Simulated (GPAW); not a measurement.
# TbO2 (Fm-3m) in GPAW: notebook

One crystal, TbO2, is run at these levels: LDA, PBE, r2SCAN; tasks: band structure.

All numbers are computed with GPAW 26.7.0; they aren't measurements. Logs are shortened: lines on timing, memory, paths and dates and some standing lists are left out, and cuts for length are marked. The log counts tension as positive stress, the text compression.

**What was measured.**

From “Strengths of covalent bonds in LnO2 determined from O K-edge XANES spectra using a Hubbard model”, 2023, pmc:10646950, for a powder of TbO2: band gap 2 ± 0.05 eV (optical).

The runs below are set against these values where they give the same quantity.

### Step 1. The structure

The structure is cubic, space group Fm-3m (No. 225). Conventional cell: a = 5.220 Å, b = 5.220 Å, c = 5.220 Å, α = 90.00°, β = 90.00°, γ = 90.00°. Tb (site symmetry m-3m) has 8 O at 2.26 Å as nearest neighbours. Around O (site symmetry -43m) lie 4 Tb at 2.26 Å.

### Step 2. Band structure, LDA, collinear spin, ferromagnetic start

The input, run.py:

```python
from ase.dft.bandgap import bandgap
from ase.io import read, write
from ase.units import GPa
from gpaw import GPAW, PW

atoms = read('POSCAR')
atoms.set_initial_magnetic_moments([6.0, 0.0, 0.0])

calc = GPAW(mode=PW(800),
            xc='LDA',
            kpts={'size': (7, 7, 7), 'gamma': True},
            occupations={'name': 'fermi-dirac', 'width': 0.05},
            nbands=31,
            convergence={'density': 1e-05, 'energy': 1e-05},
            maxiter=150,
            txt='gpaw.txt')
atoms.calc = calc
energy = atoms.get_potential_energy()
forces = atoms.get_forces()
stress = atoms.get_stress()
calc.write('gs.gpw')
write('result.traj', atoms)
print(f'Energy: {energy:.6f} eV')
print('Forces (eV/A):')
print(forces.round(4))
print('Stress (GPa):', (stress / GPa).round(3))
print('Moments:', calc.get_magnetic_moments().round(3))
print('Fermi level:', round(calc.get_fermi_level(), 4), 'eV')
print(f'Gap: {bandgap(calc)[0]:.4f} eV, direct: {bandgap(calc, direct=True)[0]:.4f} eV')

path = atoms.cell.bandpath('GXWKGLUWLK,UX', npoints=80, eps=1e-4)
bs_calc = calc.fixed_density(kpts=path, symmetry='off', nbands=44,
                             convergence={'bands': 'CBM+6.0', 'eigenstates': 1e-6}, txt='bands.txt')
bs = bs_calc.band_structure()
bs.write('bs.json')
print(f'Gap on the path: {bandgap(bs_calc)[0]:.4f} eV')
```

The input, POSCAR:

```
TbO2
1.0
    0.0000000000      2.6100000000      2.6100000000
    2.6100000000      0.0000000000      2.6100000000
    2.6100000000      2.6100000000      0.0000000000
Tb O
1 2
Direct
    0.0000000000      0.0000000000      0.0000000000
    0.7500000000      0.7500000000      0.7500000000
    0.2500000000      0.2500000000      0.2500000000
```

Potentials or basis: the program's PAW data sets (release 1.2.1) made for this functional, pw.

Launch:

```console
$ OMP_NUM_THREADS=1 python run.py
```

gpaw.txt:

```text
__  _  _
 | _ |_)|_||  |
 |__||  | ||/\| - 26.7.0

Input parameters:
  mode=PW(ecut=800.0),
  convergence={'density': 1e-05, 'energy': 1e-05},
  kpts=MonkhorstPack(size=(7, 7, 7), gamma=True),
  maxiter=150,
  nbands=31,
  occupations=Occupations(name='fermi-dirac', width=0.05),
  xc=XC(name='LDA')

Diagonalizing LCAO Hamiltonian
Converting LCAO to pw mode

                   O

           O

       Tb

Atoms  # Å, Bohr magnetons
|   | symbol |        x |        y |        z |    initial magnetic moments |
|---|--------|----------|----------|----------|-----------------------------|
| 0 |     Tb | 0.000000 | 0.000000 | 0.000000 | ( 0.0000,  0.0000,  6.0000) |
| 1 |      O | 3.915000 | 3.915000 | 3.915000 | ( 0.0000,  0.0000,  0.0000) |
| 2 |      O | 1.305000 | 1.305000 | 1.305000 | ( 0.0000,  0.0000,  0.0000) |

Unit cell  # Å
| periodic |        x |        y |        z |  lengths |    angles |
|----------|----------|----------|----------|----------|-----------|
|      yes | 0.000000 | 2.610000 | 2.610000 | 3.691097 | 60.000000 |
|      yes | 2.610000 | 0.000000 | 2.610000 | 3.691097 | 60.000000 |
|      yes | 2.610000 | 2.610000 | 0.000000 | 3.691097 | 60.000000 |

Number of symmetries: 48
Symmetry operations  # r_c * U_cc + t_c -> r_c
|    | kind |            matrix            |
|----|------|------------------------------|
|  0 |  σ   |  1, 0, 0,  1, 0,-1,  1,-1, 0 |
|  1 |  C2  |  1, 0, 0,  1,-1, 0,  1, 0,-1 |
|  2 |  E   |  1, 0, 0,  0, 1, 0,  0, 0, 1 |
|  3 |  σ   |  1, 0, 0,  0, 0, 1,  0, 1, 0 |
|  4 |  C4  |  1, 0,-1,  1, 0, 0,  1,-1, 0 |
|  5 |  S6  |  1, 0,-1,  1,-1, 0,  1, 0, 0 |
|  6 |  σ   |  1, 0,-1,  0, 1,-1,  0, 0,-1 |
|  7 |  C3  |  1, 0,-1,  0, 0,-1,  0, 1,-1 |
|  8 |  S6  |  1,-1, 0,  1, 0, 0,  1, 0,-1 |
|  9 |  C4  |  1,-1, 0,  1, 0,-1,  1, 0, 0 |
| 10 |  C3  |  1,-1, 0,  0,-1, 1,  0,-1, 0 |
| 11 |  σ   |  1,-1, 0,  0,-1, 0,  0,-1, 1 |
| 12 |  σ   |  0, 1, 0,  1, 0, 0,  0, 0, 1 |
| 13 |  C4  |  0, 1, 0,  0, 1,-1, -1, 1, 0 |
| 14 |  C3  |  0, 1, 0,  0, 0, 1,  1, 0, 0 |
| 15 |  S6  |  0, 1, 0, -1, 1, 0,  0, 1,-1 |
| 16 |  C2  |  0, 1,-1,  1, 0,-1,  0, 0,-1 |
| 17 |  σ   |  0, 1,-1,  0, 1, 0, -1, 1, 0 |
| 18 |  S4  |  0, 1,-1,  0, 0,-1,  1, 0,-1 |
| 19 |  C4  |  0, 1,-1, -1, 1, 0,  0, 1, 0 |
| 20 |  C3  |  0, 0, 1,  1, 0, 0,  0, 1, 0 |
| 21 |  σ   |  0, 0, 1,  0, 1, 0,  1, 0, 0 |
| 22 |  S6  |  0, 0, 1,  0,-1, 1, -1, 0, 1 |
| 23 |  C4  |  0, 0, 1, -1, 0, 1,  0,-1, 1 |
| 24 |  S4  |  0, 0,-1,  1, 0,-1,  0, 1,-1 |
| 25 |  C3  |  0, 0,-1,  0, 1,-1,  1, 0,-1 |
| 26 |  C2  |  0, 0,-1,  0,-1, 0, -1, 0, 0 |
| 27 |  S6  |  0, 0,-1, -1, 0, 0,  0,-1, 0 |
| 28 |  S4  |  0,-1, 1,  1,-1, 0,  0,-1, 0 |
| 29 |  C4  |  0,-1, 1,  0, 0, 1, -1, 0, 1 |
| 30 |  C2  |  0,-1, 1,  0,-1, 0,  1,-1, 0 |
| 31 |  σ   |  0,-1, 1, -1, 0, 1,  0, 0, 1 |
| 32 |  C3  |  0,-1, 0,  1,-1, 0,  0,-1, 1 |
| 33 |  S6  |  0,-1, 0,  0, 0,-1, -1, 0, 0 |
| 34 |  S4  |  0,-1, 0,  0,-1, 1,  1,-1, 0 |
| 35 |  C2  |  0,-1, 0, -1, 0, 0,  0, 0,-1 |
| 36 |  C2  | -1, 1, 0,  0, 1, 0,  0, 1,-1 |
| 37 |  S6  | -1, 1, 0,  0, 1,-1,  0, 1, 0 |
| 38 |  S4  | -1, 1, 0, -1, 0, 1, -1, 0, 0 |
| 39 |  C3  | -1, 1, 0, -1, 0, 0, -1, 0, 1 |
| 40 |  S6  | -1, 0, 1,  0, 0, 1,  0,-1, 1 |
| 41 |  C2  | -1, 0, 1,  0,-1, 1,  0, 0, 1 |
| 42 |  C3  | -1, 0, 1, -1, 1, 0, -1, 0, 0 |
| 43 |  S4  | -1, 0, 1, -1, 0, 0, -1, 1, 0 |
| 44 |  C2  | -1, 0, 0,  0, 0,-1,  0,-1, 0 |
| 45 |  i   | -1, 0, 0,  0,-1, 0,  0, 0,-1 |
| 46 |  σ   | -1, 0, 0, -1, 1, 0, -1, 0, 1 |
| 47 |  C2  | -1, 0, 0, -1, 0, 1, -1, 1, 0 |

BZ-sampling:
  Number of BZ points: 343
  Number of IBZ points: 20

  Monkhorst-Pack size: [7, 7, 7]
  Monkhorst-Pack shift: [0, 0, 0]

K-points  # in reciprocal-cell coordinates
|     |                                coordinates |     weight |
|-----|--------------------------------------------|------------|
|   0 | (  0.00000000,   0.00000000,   0.00000000) | 0.00291545 |
|   1 | (  0.14285714,   0.14285714,   0.00000000) | 0.01749271 |
|   2 | (  0.14285714,   0.14285714,   0.14285714) | 0.02332362 |
|   3 | (  0.28571429,   0.14285714,   0.14285714) | 0.03498542 |
|   4 | (  0.28571429,   0.28571429,   0.00000000) | 0.01749271 |
|   5 | (  0.28571429,   0.28571429,   0.14285714) | 0.06997085 |
|   6 | (  0.28571429,   0.28571429,   0.28571429) | 0.02332362 |
|   7 | (  0.42857143,  -0.28571429,  -0.28571429) | 0.03498542 |
|   8 | (  0.42857143,   0.28571429,  -0.42857143) | 0.13994169 |
|   9 | (  0.42857143,   0.28571429,  -0.28571429) | 0.06997085 |
| ... |                                            |            |
|  19 | (  0.42857143,   0.42857143,   0.42857143) | 0.02332362 |

Plane wave coefficients: 1849
Cutoff: 800.0 eV

Spin-components: 2 (collinear spins)
Bands:           31
Projectors:      18
Spin-degeneracy: 1
Datatype:        complex128

Parallelization:
  kpt:    1
  domain: 1
  band:   1

Density:
  Valence electrons: 31.0
  Components: 2
  Grid points: [25 25 25]
  Charge: 0.0  # |e|

Potential:
  Grid points: [25 25 25]

species:
  Tb:
    name:    Terbium
    Z:       65.0
    valence: 19
    core:    46
    charge:  0.0  # [|e|]
    compensation charges:
      type: gauss
      rc: 0.35  # [Å]
      lmax: 2
    cutoffs:
      filter: 1.17  # [Å]
      core: 1.82  # [Å]
    projectors
    | kind |    occ | energy [eV] | rcut [Å] |
    |------|--------|-------------|----------|
    |   5s |  2.000 |     -47.627 |    1.164 |
    |   6s |  2.000 |      -3.852 |    1.164 |
    |   5p |  6.000 |     -24.950 |    1.164 |
    |   6p |  0.000 |      -1.220 |    1.164 |
    |   5d |  0.000 |      -1.462 |    1.164 |
    |   4f |  9.000 |      -3.233 |    1.164 |
    |    d |        |      25.749 |    1.164 |
    |    f |        |      23.978 |    1.164 |

    Using partial waves for Tb as LCAO basis

  O:
    name:    Oxygen
    Z:       8.0
    valence: 6
    core:    2
    charge:  0.0  # [|e|]
    compensation charges:
      type: gauss
      rc: 0.21  # [Å]
      lmax: 2
    cutoffs:
      filter: 1.17  # [Å]
      core: 0.83  # [Å]
    projectors
    | kind |    occ | energy [eV] | rcut [Å] |
    |------|--------|-------------|----------|
    |   2s |  2.000 |     -23.752 |    0.688 |
    |   2p |  4.000 |      -9.195 |    0.598 |
    |    s |        |       3.459 |    0.688 |
    |    p |        |      18.016 |    0.598 |
    |    d |        |       0.000 |    0.619 |

    Using partial waves for O as LCAO basis

Reference energy: -322460.862154  # eV

eigensolver:
  PPCG
  Converge bands: occupied
  niter=2

density mixing:
  MSR1-Mixer
  Pratt-step length: 0.05
  Maximum mixing coefficient: 0.75
  Old densities: 10
  SVD Regularization: 0.005
  Good broyden scale: 1.0
  Trust region scale: 1.0
  Backstep threshold: 4.0
  History deletion threshold: 6.0
  Fourier metric: weight=20.0, sigma=0.015

occupation numbers:
  Fermi-Dirac:
    width: 0.0500  # eV

poisson solver:
  ecut: 6400.0  # eV

xc functional:
  name: None

convergence criteria:
- Maximum integral of absolute [dens]ity change: 1e-05 electrons / valence electron
- Maximum [total energy] change in last 3 cyles: 1e-05 eV / valence electron
- Maximum integral of absolute [eigenst]ate change: 4e-08 eV^2 / valence electron
maximum number of iterations: 150

SCF iterations
|iter     | |      energy | eigst |  dens |  magmom |
|---------|-|-------------|-------|-------|---------|
|iter:   1| |  -31.015316 | -0.10 |       |  +5.8353|
|iter:   2| |  -30.023177 | -1.99 | -0.76 |  +5.8935|
|iter:   3| |  -29.495735 | -1.59 | -0.83 |  +6.2977|
|iter:   4| |  -30.274875 | -1.55 | -0.92 |  +6.1456|
|iter:   5| |  -29.933065 | -2.48 | -0.94 |  +6.3178|
|iter:   6| |  -29.164777 | -1.87 | -1.09 |  +6.5424|
|iter:   7| |  -29.163485 | -3.02 | -1.61 |  +6.7492|
|iter:   8| |  -29.219504 | -2.86 | -1.67 |  +6.8592|
|iter:   9| |  -29.170315 | -3.45 | -1.61 |  +6.8899|
|iter:  10| |  -29.169172 | -4.59 | -2.20 |  +6.9575|
|iter:  11| |  -29.169472 | -5.29 | -2.95 |  +6.9775|
|iter:  12| |  -29.169626 | -6.21 | -3.02 |  +6.9764|
|iter:  13| |  -29.169607c| -8.19c| -4.11 |  +6.9748|
|iter:  14| |  -29.169613c| -8.22c| -4.41 |  +6.9746|
|iter:  15| |  -29.169613c| -9.05c| -5.23c|  +6.9745|

Converged in 15 steps
Energy contributions relative to reference atoms: (reference = -322460.862154)

Energy contributions:
  Kinetic:         -90.992945
  Coulomb:          77.080722
  Zero:              3.225538
  External:          0.000000
  Xc:              -18.480236
  Entropy:          -0.005383
  Spinorbit:         0.000000
  ----------------------------
  Free energy:     -29.172304
  Extrapolated:    -29.169613

dipole moment: (-28.808897, -28.808897, -28.808897)  # |e|*Ang

Total magnetic moment: (0.000000, 0.000000, 6.974468)

Local magnetic moments
|        x |        y |        z |
|----------|----------|----------|
| 0.000000 | 0.000000 | 6.213225 |  # Tb   0
| 0.000000 | 0.000000 | 0.222904 |  # O    1
| 0.000000 | 0.000000 | 0.222904 |  # O    2

Fermi level: 8.214
Eigenvalues  # (at kpt = [0.000, 0.000, 0.000])
| band index |      eig [eV] | occ [0-1] |      eig [eV] | occ [0-1] |
|------------|---------------|-----------|---------------|-----------|
|          0 |       -36.622 |     1.000 |       -34.017 |     1.000 |
|        ... |               |           |               |           |
|          8 |         3.466 |     1.000 |         3.959 |     1.000 |
|          9 |         3.605 |     1.000 |         7.250 |     1.000 |
|         10 |         3.605 |     1.000 |         7.250 |     1.000 |
|         11 |         3.605 |     1.000 |         7.250 |     1.000 |
|         12 |         3.767 |     1.000 |         8.513 |     0.003 |
|         13 |         3.767 |     1.000 |         8.513 |     0.003 |
|         14 |         3.767 |     1.000 |         8.513 |     0.003 |
|         15 |         4.057 |     1.000 |         8.816 |     0.000 |
|         16 |         7.832 |     1.000 |         9.525 |     0.000 |
|         17 |         7.832 |     1.000 |         9.525 |     0.000 |
|         18 |         7.832 |     1.000 |         9.525 |     0.000 |
|         19 |        13.650 |     0.000 |        14.334 |     0.000 |
|         20 |        13.650 |     0.000 |        14.334 |     0.000 |
|         21 |        14.542 |     0.000 |        14.847 |     0.000 |
|         22 |        19.951 |     0.000 |        21.014 |     0.000 |
|        ... |               |           |               |           |
|         30 |        33.828 |     0.000 |        34.501 |     0.000 |

Gap: 0.197 eV
Transition (v -> c):
  (s=0, k=15, n=18, [0.43, 0.43, -0.14]) -> (s=1, k=16, n=12, [0.43, 0.43, 0.00])
Direct/indirect transitions are different
Direct gap: 0.271 eV
Transition at: (s=0->1, k=15, n=18, [0.43, 0.43, -0.14])

Forces  # eV/Ang
|        x |       y |        z |
|----------|---------|----------|
|  0.00000 | 0.00000 | -0.00000 |  # Tb   0
| -0.00000 | 0.00000 |  0.00000 |  # O    1
|  0.00000 | 0.00000 |  0.00000 |  # O    2

Stress tensor  # eV/Ang^3
|         x |         y |         z |
|-----------|-----------|-----------|
| -0.005513 |  0.000000 |  0.000000 |
|  0.000000 | -0.005513 |  0.000000 |
|  0.000000 |  0.000000 | -0.005513 |

# Writing to gs.gpw (mode='')
```

Wall time 2.5 min (1 thread of Arm Neoverse V2, shared host); peak memory 0.53 GiB.

Results:

* Free energy: -29.1723 eV
* Pressure: 0.9 GPa
* Band gap on the k mesh: 0.20 eV, indirect (least direct gap 0.27 eV)
* Band gap along the path: 0.12 eV, direct
* Net moment: 6.97 μB per cell
* Site moments: Tb +6.21; O +0.22 μB

Levels at the corners of the path, in eV from the valence-band top:
Spin up:
```
point  band 16  band 17  band 18  band 19  band 20  band 21
    Γ    -4.20    -0.42    -0.42    -0.42     5.40     5.40
    X    -2.33    -1.41    -1.41     0.00     4.95     7.34
    W    -1.92    -1.92    -1.28    -0.18     5.68     6.85
    K    -2.33    -1.97    -1.09    -0.27     5.35     7.05
    Γ    -4.20    -0.42    -0.42    -0.42     5.40     5.40
    L    -2.42    -1.85    -1.20    -1.20     6.15     6.15
    U    -2.33    -1.97    -1.09    -0.27     5.35     7.05
    W    -1.92    -1.92    -1.28    -0.18     5.68     6.85
    L    -2.42    -1.85    -1.20    -1.20     6.15     6.15
    K    -2.33    -1.97    -1.09    -0.27     5.35     7.05
    U    -2.33    -1.97    -1.09    -0.27     5.35     7.05
    X    -2.33    -1.41    -1.41     0.00     4.95     7.34
```
Spin down:
| point | band 9 | band 10 | band 11 | band 12 | band 13 | band 14 | band 15 | band 16 |
| --- | --- | --- | --- | --- | --- | --- | --- | --- |
| Γ | -4.30 | -1.00 | -1.00 | -1.00 | 0.26 | 0.26 | 0.26 | 0.56 |
| X | -2.16 | -0.90 | -0.83 | -0.83 | 0.12 | 0.23 | 0.23 | 0.33 |
| W | -1.64 | -1.64 | -0.99 | -0.69 | 0.22 | 0.25 | 0.25 | 0.37 |
| K | -2.14 | -1.57 | -1.04 | -0.53 | 0.23 | 0.24 | 0.27 | 0.38 |
| Γ | -4.30 | -1.00 | -1.00 | -1.00 | 0.26 | 0.26 | 0.26 | 0.56 |
| L | -2.02 | -1.86 | -1.40 | -1.40 | 0.18 | 0.23 | 0.23 | 0.26 |
| U | -2.14 | -1.57 | -1.04 | -0.53 | 0.23 | 0.24 | 0.27 | 0.38 |
| W | -1.64 | -1.64 | -0.99 | -0.69 | 0.22 | 0.25 | 0.25 | 0.37 |
| L | -2.02 | -1.86 | -1.40 | -1.40 | 0.18 | 0.23 | 0.23 | 0.26 |
| K | -2.14 | -1.57 | -1.04 | -0.53 | 0.23 | 0.24 | 0.27 | 0.38 |
| U | -2.14 | -1.57 | -1.04 | -0.53 | 0.23 | 0.24 | 0.27 | 0.38 |
| X | -2.16 | -0.90 | -0.83 | -0.83 | 0.12 | 0.23 | 0.23 | 0.33 |

Caveat: one-centre terms of the f shell are cut off; the magnetic or orbital state may not be the lowest; spin-orbit coupling is left out, which moves the levels of the heavy elements; without U or exact exchange the f levels are misplaced, which can close gaps and shift moments and volumes.

### Step 3. Band structure, PBE, collinear spin, ferromagnetic start

run.py, as its differences from that of step 2:

```diff
@@ -1,3 +1,4 @@
+from ase import Atoms
 from ase.dft.bandgap import bandgap
-from ase.io import read, write
+from ase.io import write
 from ase.units import GPa
@@ -5,3 +6,10 @@
 
-atoms = read('POSCAR')
+atoms = Atoms(['Tb', 'O', 'O'],
+              cell=[[0.0, 2.61, 2.61],
+                    [2.61, 0.0, 2.61],
+                    [2.61, 2.61, 0.0]],
+              scaled_positions=[[0.0, 0.0, 0.0],
+                                [0.75, 0.75, 0.75],
+                                [0.25, 0.25, 0.25]],
+              pbc=True)
 atoms.set_initial_magnetic_moments([6.0, 0.0, 0.0])
@@ -9,3 +17,3 @@
 calc = GPAW(mode=PW(800),
-            xc='LDA',
+            xc='PBE',
             kpts={'size': (7, 7, 7), 'gamma': True},
```

Potentials or basis: GPAW PAW data sets (gpaw-data 1.2.1), pw.

Launch:

```console
$ OMP_NUM_THREADS=1 python run.py
```

It took 2.6 min on 1 thread of Arm Neoverse V2, shared host; peak memory 0.53 GiB.

Results (log left out):

```
Free energy             : -26.7671 eV
Pressure                : 13.9 GPa
Band gap on the k mesh  : 0.25 eV, indirect (least direct gap 0.32 eV)
Band gap along the path : 0.18 eV, direct
Net moment              : 6.98 μB per cell
Site moments            : Tb +6.23; O +0.22 μB
```

Levels at the corners of the path, in eV from the valence-band top:
Spin up:
```csv
point,band 15,band 16,band 17,band 18,band 19,band 20,band 21
Γ,-4.67,-4.39,-0.42,-0.42,-0.42,5.55,5.55
X,-2.32,-2.32,-1.38,-1.38,0.00,5.15,7.46
W,-3.80,-1.90,-1.90,-1.25,-0.18,5.86,6.99
K,-2.91,-2.32,-1.93,-1.06,-0.26,5.53,7.18
Γ,-4.67,-4.39,-0.42,-0.42,-0.42,5.55,5.55
L,-3.76,-2.38,-1.84,-1.20,-1.20,6.29,6.29
U,-2.91,-2.32,-1.93,-1.06,-0.26,5.53,7.18
W,-3.80,-1.90,-1.90,-1.25,-0.18,5.86,6.99
L,-3.76,-2.38,-1.84,-1.20,-1.20,6.29,6.29
K,-2.91,-2.32,-1.93,-1.06,-0.26,5.53,7.18
U,-2.91,-2.32,-1.93,-1.06,-0.26,5.53,7.18
X,-2.32,-2.32,-1.38,-1.38,0.00,5.15,7.46
```
Spin down:
| point | band 10 | band 11 | band 12 | band 13 | band 14 | band 15 |
| --- | --- | --- | --- | --- | --- | --- |
| Γ | -0.97 | -0.97 | -0.97 | 0.31 | 0.31 | 0.31 |
| X | -0.87 | -0.81 | -0.81 | 0.18 | 0.28 | 0.28 |
| W | -1.60 | -0.96 | -0.67 | 0.28 | 0.30 | 0.30 |
| K | -1.53 | -1.01 | -0.51 | 0.28 | 0.29 | 0.33 |
| Γ | -0.97 | -0.97 | -0.97 | 0.31 | 0.31 | 0.31 |
| L | -1.81 | -1.36 | -1.36 | 0.24 | 0.28 | 0.28 |
| U | -1.53 | -1.01 | -0.51 | 0.28 | 0.29 | 0.33 |
| W | -1.60 | -0.96 | -0.67 | 0.28 | 0.30 | 0.30 |
| L | -1.81 | -1.36 | -1.36 | 0.24 | 0.28 | 0.28 |
| K | -1.53 | -1.01 | -0.51 | 0.28 | 0.29 | 0.33 |
| U | -1.53 | -1.01 | -0.51 | 0.28 | 0.29 | 0.33 |
| X | -0.87 | -0.81 | -0.81 | 0.18 | 0.28 | 0.28 |

Caveat: one-centre terms of the f shell are cut off; the magnetic or orbital state may not be the lowest; spin-orbit coupling is left out, which moves the levels of the heavy elements; without U or exact exchange the f levels are misplaced, which can close gaps and shift moments and volumes. The state reached can hang on the start; a lower one may exist.

(Part 1 of 2 ends here.)
